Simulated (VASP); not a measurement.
# Settings for SiO₂: self-consistent run

SiO₂, Ima2 (no. 46), 12 atoms in the cell. R2SCAN; PAW potentials Si, O (PBE set). VASP 6.6.1.

Wanted: energy within 0.2 meV/atom; levels at the zone centre within 0.003 eV.

What the run is for: comparing ways to start.

Levels at the zone centre: counted from the valence top at that point.

POSCAR:
```
SiO2
1.0
   -5.1085000000      3.9789500000      2.4782500000
    5.1085000000     -3.9789500000      2.4782500000
    5.1085000000      3.9789500000     -2.4782500000
Si O
4 8
Direct
    0.1434000000      0.8981700000      0.0415700000
    0.8566000000      0.1018300000      0.9584300000
    0.1434000000      0.6018300000      0.7452300000
    0.8566000000      0.3981700000      0.2547700000
    0.9056900000      0.9056900000      0.0000000000
    0.9056900000      0.4056900000      0.5000000000
    0.0339000000      0.7084300000      0.8254700000
    0.8829600000      0.2084300000      0.1745300000
    0.1246400000      0.7359000000      0.2300800000
    0.5058200000      0.8945600000      0.7699200000
    0.1246400000      0.3945600000      0.8887400000
    0.5058200000      0.2359000000      0.1112600000
```

## How the run starts

| How the run starts | Energy less reference (meV/atom) | Levels at the zone centre, largest deviation (eV) | Time (s) |
|---|---|---|---|
| from scratch: 25 SCF iterations | 0.00 | 0.0000 | 548 |
| PBE orbitals (WAVECAR): 15 + 12 SCF iterations (time of both runs) | 0.00 | 0.0002 | 430 |
| PBE density (CHGCAR): 15 + 26 SCF iterations (time of both runs) | 0.00 | 0.0002 | 757 |
| loose PBE orbitals: 11 + 12 SCF iterations (time of both runs) | 0.00 | 0.0001 | 420 |

## Question

For each series: keep the first row unless others stay within half of the tolerance and take at least 30 % less time, and then take the fastest.

## Answer

- How the run starts: from scratch: 25 SCF iterations

The chosen settings are those of the reference run.

Values of the reference run: Levels at the zone centre: -0.1626, 0, 6.755 eV from the valence top at Gamma.

## The input

INCAR:
```
METAGGA  = R2SCAN         # meta-GGA
ISMEAR   = 0              # smearing method
SIGMA    = 0.03           # smearing width, eV
LWAVE    = False          # write WAVECAR
LCHARG   = False          # write CHGCAR
ISIF     = 2              # what is computed and relaxed
PREC     = Accurate       # precision mode
LASPH    = True           # aspherical terms in the spheres
LREAL    = False          # projectors in reciprocal space
ALGO     = Normal         # electronic algorithm
EDIFF    = 1E-6           # SCF threshold, eV
NELM     = 120            # most SCF steps
GGA_COMPAT= False        
ENCUT    = 580            # plane-wave cutoff, eV
EFERMI   = MIDGAP       
LMIXTAU  = True         
KPAR     = 8             
```

KPOINTS:
```
k-points
0
Gamma
  6 6 6
```

Commands:
```
cat potpaw_PBE.64/Si/POTCAR potpaw_PBE.64/O/POTCAR > POTCAR
mpirun -np 8 vasp_std > vasp.out
```

The chosen input took VASP 6.6.1 548 s on 8 cores (Intel Xeon Platinum 8488C (Sapphire Rapids)), a shared host.
